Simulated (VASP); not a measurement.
Crystal: GeI2.

```
I Ge
1.0
     4.13000    0.00000    0.00000
    -2.06500    3.57668    0.00000
     0.00000    0.00000    6.79000
I Ge
2 1
Cartesian
  2.0650 1.1922 5.0925
  0.0000 2.3845 1.6975
  0.0000 0.0000 0.0000
```

```yaml
Program: VASP 6.6.1
Task: relaxation of cell and atoms
Functional: PBEsol
Dispersion: rVV10
Potentials_or_basis: VASP PAW PBE potentials, release 64 (I, Ge_d)
Cutoff: 600 eV
k_mesh: 8 × 8 × 4
Occupations: fermi-dirac, width 0.05 eV
Spin: no spin polarisation
```

At the start: pressure 1.5 GPa; volume 33.43 Å³/atom.

Where does the relaxation end?

Over 13 steps the energy falls by 7.6 meV/atom and the volume is 34.08 Å³/atom (+1.9 %); space group P-3m1 (No. 164, to 0.05 Å).

The path:
```csv
step,energy change (eV),largest force (eV/Å),pressure (GPa),volume (Å³)
1,0.0000,0.3119,1.48,100.30
2,-0.0198,0.0034,-0.32,104.86
3,-0.0207,0.0467,-0.05,104.07
4,-0.0207,0.0516,-0.03,104.00
5,-0.0209,0.0479,-0.03,103.87
6,-0.0216,0.0373,-0.01,103.49
7,-0.0224,0.0147,0.02,102.72
8,-0.0217,0.0352,0.11,101.20
9,-0.0225,0.0011,0.06,102.28
10,-0.0226,0.0245,-0.11,102.55
11,-0.0227,0.0158,-0.06,102.46
12,-0.0228,0.0067,0.03,102.12
13,-0.0228,0.0007,0.03,102.23
```

Final structure:
```
CELL_PARAMETERS angstrom
4.17676 0.00000 0.00000
-2.08838 3.61718 0.00000
0.00000 0.00000 6.76672
ATOMIC_POSITIONS crystal
I 0.66667 0.33333 0.74319
I 0.33333 0.66667 0.25681
Ge 0.00000 0.00000 0.00000
```

Caveat: the PAW data sets were made with another functional, which shifts forces and pressure a little.

Timing: the VASP run behind this (3 atoms in its input) took 10 min (wall time) on one MPI rank of AMD EPYC 9R45 (Zen 5). Command: `mpirun -np 1 vasp_std > vasp.out`. The host was shared, so the time is rough.
